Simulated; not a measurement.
Crystal: AlIr.

```
CELL_PARAMETERS angstrom
2.99455 0.00000 0.00000
0.00000 2.99455 0.00000
0.00000 0.00000 2.99455
ATOMIC_POSITIONS crystal
Ir 0.50000 0.50000 0.50000
Al 0.00000 0.00000 0.00000
```

The cell comes from a database or a generator and needn't be the stable form of this composition.

Base run:

* Program: an electronic-structure code
* Functional: r2SCAN0
* Potentials or basis: built-in PAW
* Cutoff: 500 eV (not typed: the program's choice for these potentials)
* k mesh: 5 × 5 × 5
* Occupations: fermi-dirac, width 0.05 eV
* Spin: no spin polarisation

Its results: band gap on the k mesh 2.29 eV, indirect (least direct gap 3.88 eV); pressure -6.9 GPa.

Problem. The run is repeated on the same cell with these changes: functional from r2SCAN0 to r2SCANh. What comes out?

Solution. Band gap on the k mesh 1.65 eV, indirect (least direct gap 2.77 eV); pressure -3.6 GPa.

Caveats: odd divisions of the mesh miss points on the zone boundary, where band edges often lie, so the gap on the mesh can be too wide; spin-orbit coupling is left out, which moves the levels of the heavy elements; the PAW data sets come from PBE, with cores solved anew for the run's functional, which leaves a small shift of forces and pressure; the thresholds are loose for stress.

A k mesh can miss the band edges.

Wall-clock times with 2 atoms in the input: r2SCANh single point, 10 s; r2SCAN0 single point, 11 s. They ran on 2 threads of Arm Neoverse V1. Launch command: `dft run input.yaml --threads 2 --pin off --max-ram 5632MiB --backend cpu --events-out ev --progress --plain --runs-dir out`. This isn't a like-for-like benchmark. The hosts were shared, so the times are rough. The program was a development build.
